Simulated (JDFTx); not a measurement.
**HfS2: band structure with PBEsol**

**What was measured.**

From “Stress-Tuned Optical Transitions in Layered 1T-MX2 (M= Hf, Zr, Sn; X= S, Se) Crystals”, 2022, arxiv:2210.12074, for a bulk crystal of HfS2: band gap 1.96 eV (indirect).

Crystal: HfS2.

```
Hf S
1.0
     3.63966    0.00000    0.00000
    -1.81983    3.15204    0.00000
     0.00000    0.00000    6.05556
Hf S
1 2
Direct
  0.00000 0.00000 0.00000
  0.33333 0.66667 0.23605
  0.66667 0.33333 0.76395
```

The cell is a database's computed one.

```
Program                                 : JDFTx 1.7.0 (patched build)
Task                                    : band structure
Functional                              : PBEsol
Potentials or basis                     : PseudoDojo-SR-PBEsol-0.4.1-standard with smoothed tails
Cutoff                                  : 789 eV
Density cutoff                          : 6313 eV
k mesh                                  : 8 × 8 × 5
Occupations                             : fermi-dirac, width 0.05 eV
Spin                                    : no spin polarisation
Band ratio of the Davidson solver       : 1.3
Local potential set to -Z/r beyond      : 6 bohr
Bands                                   : 18
Density cutoff over wavefunction cutoff : 8
Max SCF steps                           : 30
SCF threshold on the energy             : 1e-06 Ha
Solver of the electrons                 : minimize
Further solve for the empty bands       : no
Start                                   : density of an earlier self-consistent run, held fixed
Path                                    : G-M-K-G-A-L-H-A-L-M-K-H
```

- Band gap along the path: 1.13 eV, indirect (least direct gap 1.92 eV)

Levels at the corners of the path, in eV from the valence-band top:
```
point  band 10  band 11  band 12  band 13  band 14  band 15
    Γ    -0.06    -0.02    -0.02     1.98     1.98     2.65
    M    -2.41    -1.76    -1.23     1.27     4.02     4.03
    K    -2.04    -2.04    -1.63     2.56     3.71     3.71
    Γ    -0.06    -0.02    -0.02     1.98     1.98     2.65
    A    -1.63    -0.11    -0.11     1.95     1.95     2.90
    L    -2.29    -1.06    -0.90     1.13     4.02     4.07
    H    -2.04    -1.76    -1.76     2.74     3.41     3.41
    A    -1.63    -0.11    -0.11     1.95     1.95     2.90
    L    -2.29    -1.06    -0.90     1.13     4.02     4.07
    M    -2.41    -1.76    -1.23     1.27     4.02     4.03
    K    -2.04    -2.04    -1.63     2.56     3.71     3.71
    H    -2.04    -1.76    -1.76     2.74     3.41     3.41
```

It took 51 s on 1 thread of Arm Neoverse V1 (shared host), peak memory 0.11 GiB.

Against the measured gap of HfS2, 1.96 eV (indirect; quoted in “Stress-Tuned Optical Transitions in Layered 1T-MX2 (M= Hf, Zr, Sn; X= S, Se) Crystals”, 2022, arxiv:2210.12074), the calculated 1.13 eV is off by -0.83 eV. Spin-orbit coupling on Hf is left out. The value is that of PBEsol, without temperature or zero-point motion. Semilocal functionals fall short of measured gaps as a rule. The cell is a database's relaxed one, not the measured one, which moves gaps too.

Caveat: spin-orbit coupling is left out, which moves the levels of the heavy elements.
